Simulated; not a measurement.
Crystal: ScGa3.

```
Ga Sc
1.0
     4.09500    0.00000    0.00000
     0.00000    4.09500    0.00000
     0.00000    0.00000    4.09500
Ga Sc
3 1
Direct
  0.50000 0.50000 0.00000
  0.50000 0.00000 0.50000
  0.00000 0.50000 0.50000
  0.00000 0.00000 0.00000
```

Base run:

- Program: an electronic-structure code
- Functional: r2SCAN
- Potentials or basis: all-electron LAPW, scalar-relativistic
- Cutoff: 197 eV
- Density cutoff: 789 eV
- Basis error allowed: 0.002 eV/atom
- k mesh: 7 × 7 × 7
- Occupations: fermi-dirac, width 0.05 eV
- Spin: no spin polarisation

Its results: pressure -1.3 GPa.

After a change of settings the same cell gave: pressure -5.4 GPa. Which change was it?
A. functional from r2SCAN to PBEsol; basis error allowed from 0.002 eV/atom to 0.001 eV/atom
B. functional from r2SCAN to PBEsol
C. functional from r2SCAN to LDA

C.

Not every run made on this cell is shown here.

Time and hardware: 4 timed runs behind this (inputs of 4 atoms) took 6.2 to 19 s of wall time each, on 2 threads of AMD EPYC (Zen 3) or AMD EPYC 7R43 (Zen 3). The hosts were shared, and the program was a development build.
